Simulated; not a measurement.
## FeNi (R-3m): energy against the cell's spin moment

```
Fe Ni
1.0
     1.25793    0.72627    4.13165
    -1.25793    0.72627    4.13165
     0.00000   -1.45254    4.13165
Fe Ni
1 1
Cartesian
  0.0000 0.0000 0.0000
  0.0000 0.0000 6.1975
```

The source of the geometry is a structure from the Materials Project; atoms and cell stay fixed.

Settings: r²SCAN, 15×15×15 k mesh, Fermi–Dirac smearing of 0.05 eV. PAW means the program on its default frozen-core files; LAPW is all-electron LAPW. Site moments are integrated in spheres about the atoms, whose radii differ between the methods. Start moments of the first PAW run (μB): Fe1 3, Ni2 1.5.

Each run fixes M = N↑ − N↓ with two Fermi levels; the holding field B = (E_F↑ − E_F↓)/2μB is the slope of the free energy against M over μB. Energies count from each method's free run. The held moment starts on the atoms that carry the free run's moments.

The free PAW run: Site moments (μB): Fe1 2.91, Ni2 0.79. Cell moment 3.53 μB.

```tsv
M (μB/cell)	ΔF PAW (meV/cell)	ΔF LAPW (meV/cell)	B, PAW (T)	largest site moment, PAW (μB)	pressure, PAW (GPa)
0.00	+1200.8	+1215.9	–	0.00	-22.9
0.71	+811.2	–	-3720	1.63	-9.7
1.41	+648.9	+638.3	-4537	2.14	-8.3
2.12	+412.4	–	-6127	2.64	-5.2
2.82	+166.2	+168.3	-5586	2.81	-4.4
3.17	+51.6	–	-5250	2.80	-4.6
4.05	+108.1	+105.1	+7893	3.12	3.5
4.58	+464.4	+458.2	+16149	3.33	10.7
```

Against an unpolarised PAW run, spin polarisation gains 600.4 meV per atom; the pressure goes from -22.9 to -2.0 GPa, the usual magnetovolume effect: the magnetic state wants the larger volume.

Separate runs put a uniform field on the spins (g = 2):

```tsv
field (T)	M PAW (μB/cell)
200	3.546
```

The rows needn't lie on one branch: at M = 0 the run is unmagnetised, and at some held moments the sites turn against each other (M = 0.71: 1.63, -0.87; M = 1.41: 2.14, -0.64; M = 2.12: 2.64, -0.39 μB), so slopes across such rows needn't follow B.

The PAW files were made with PBE; the program remakes their cores once for the run's functional and then keeps them frozen. The runs typed with the search for lower states off end where their start leads. r²SCAN is known to give itinerant transition metals moments and polarisation energies that are too large. None of this fixes the real material's magnetic order: only patterns that fit the cell were computed, at zero temperature, with a functional that can overstate moments. Left out because it didn't converge or finish: LAPW, field of 200 T on the spins.

Run times: 17 timed runs behind this (inputs of 2 atoms) needed 27 s to 4.8 min of wall time each (median 1.7 min), on one thread of Arm Neoverse V2. Launch command: `dft run input.yaml --threads 1 --pin off --max-ram 3072MiB --backend cpu --events-out ev --progress --plain --runs-dir out`. The hosts were shared, and the program was a development build.
